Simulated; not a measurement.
Crystal: CsH.

```
Cs H
1.0
     0.00000    3.18800    3.18800
     3.18800    0.00000    3.18800
     3.18800    3.18800    0.00000
Cs H
1 1
Direct
  0.00000 0.00000 0.00000
  0.50000 0.50000 0.50000
```

Base run:

- Program: an electronic-structure code
- Functional: LDA
- Potentials or basis: built-in PAW
- Cutoff: 420 eV (not typed: the program's choice for these potentials)
- k mesh: 7 × 7 × 7
- Occupations: fermi-dirac, width 0.05 eV
- Spin: no spin polarisation

Its results: band gap on the k mesh 2.24 eV, direct; pressure -1.3 GPa.

Task: The run is repeated on the same cell with these changes: functional from LDA to PBE. What comes out?

Result: Band gap on the k mesh 2.57 eV, direct; pressure 0.3 GPa.

PBE binds less tightly than LDA, so the same cell stands under more pressure.

Caveats: the k mesh misses the band edges, so the gap on the mesh is wider than the one along the path; spin-orbit coupling is left out, which moves the levels of the heavy elements; the PAW data sets come from PBE, with cores solved anew for the run's functional, which leaves a small shift of forces and pressure (some runs).

Wall time of the runs with 2 atoms in the input: PBE band structure, 1.6 s on 2 threads of Arm Neoverse V2; LDA band structure, 3.5 s on one thread of Intel Xeon at 2.3 GHz. The times give a sense of scale, and aren't a controlled comparison. The hosts were shared with other jobs. The program was a development build.
